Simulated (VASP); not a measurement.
TaN:

```
Ta N
1.0
     0.00000    2.17900    2.17900
     2.17900    0.00000    2.17900
     2.17900    2.17900    0.00000
Ta N
1 1
Cartesian
  2.1790 2.1790 2.1790
  0.0000 0.0000 0.0000
```

Base run:

| Item | Value |
| --- | --- |
| Program | VASP 6.6.1 |
| Functional | PBE |
| Potentials or basis | VASP PAW PBE potentials, release 64 (Ta_pv, N) |
| Cutoff | 520 eV |
| k mesh | 7 × 7 × 7 |
| Occupations | gaussian, width 0.05 eV |
| Spin | collinear spin, ferromagnetic start |
| Starting moments | [0.5, 0.0] μB |
| Hubbard terms | Ta d U = 7 eV |

Its results: band gap on the k mesh none (metal or under the smearing width); pressure 38.9 GPa; net moment 0.00 μB per cell.

Task: The run is repeated on the same cell with these changes: hubbard terms from Ta d U = 7 eV to none; further incar settings from ALGO = Normal; EDIFF = 1e-07 to ALGO = Normal; EDIFF = 1e-07; NBANDS = 19. What comes out?

Result: Band gap on the k mesh none (metal or under the smearing width); pressure 15.3 GPa; net moment 0.00 μB per cell.

Caveats: the pressure on the cell as given is tens of GPa (some runs); so large a pressure means that the cell lies far from this level's equilibrium, or that cutoff or potentials fall short (some runs).

Wall-clock times with 2 atoms in the input: PBE single point, 18 s; PBE+U single point, 19 s. They ran on one MPI rank of Intel Xeon Platinum 8375C (Ice Lake). Launch command: `mpirun -np 1 vasp_std > vasp.out`. The times give a sense of scale, and aren't a controlled comparison. The hosts were shared with other jobs.
